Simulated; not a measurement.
## Calculated 113In nuclear quadrupole resonance for InTeCl

Cell: a Materials Project structure (computed, not necessarily an observed phase), atoms as given.

Space group P2_1/c (No. 14); a = 7.6216, b = 14.2931, c = 7.2035 Å, β = 93.09°.

| site | Wyckoff | site symmetry | x | y | z |
| --- | --- | --- | --- | --- | --- |
| In1 | 4e | 1 | 0.2038 | 0.0235 | 0.8704 |
| In5 | 4e | 1 | 0.1791 | 0.3105 | 0.8704 |
| Te9 | 4e | 1 | 0.8458 | 0.9987 | 0.7418 |
| Te13 | 4e | 1 | 0.3889 | 0.1719 | 0.7204 |
| Cl17 | 4e | 1 | 0.9368 | 0.2345 | 0.0149 |
| Cl21 | 4e | 1 | 0.6086 | 0.3987 | 0.7231 |

One atom of each set is listed.

Computed with an electronic-structure code: DFT, PBE, plane waves and PAW, scalar-relativistic, 420 eV cutoff, Γ-centred 4×2×4 k-points, Fermi–Dirac smearing 0.02 eV.

113In: I = 9/2, Q = 761.0 mb (year-2017 value). Static lattice, zero field.

Sites with a gradient: In1 (4 atoms; 1 Cl at 2.41 Å, 3 Te at 2.80–2.86 Å); In5 (4 atoms; 1 Cl at 2.42 Å, 3 Te at 2.80–2.92 Å; also 1 Cl at 3.14 Å).

Question: The simulated spectrum has lines at 9.01, 10.4, 12.5, 13.2, 15.1, 16.9, 17.4, 19.4, 23.9, 29.4 MHz. Sort them into the sets that belong together, and say which site each set most likely comes from.

Answer: For I = 9/2 and η = 0 the lines are |C_Q|/24 times 1, 2, 3 and 4; η shifts the lowest up most. At large η the states mix, and weaker lines appear at sums of the main ones; lines under 5 % of the strongest are left out. In1: 9.01, 10.4, 13.2, 15.1, 19.4 MHz (|C_Q| = 96.4 MHz, η = 0.86). In5: 12.5, 16.9, 17.4, 23.9, 29.4 MHz (|C_Q| = 149 MHz, η = 0.69).

The sites follow from the calculation. Like point charges on the first shell alone (each adding as 1/d³) would give the same order.

Without spin–orbit coupling the gradients at and beside Te can be off by some per cent, at some sites by more.

Timing: the run behind this (24 atoms in its input) took 6 min on one thread of Arm Neoverse V1, with a peak memory of 2.2 GiB. Command: `dft run input.yaml --threads 1 --pin off --max-ram 3072MiB --backend cpu --events-out ev --progress --plain --runs-dir out`. The host was shared, so the time is rough. The program was a development build.
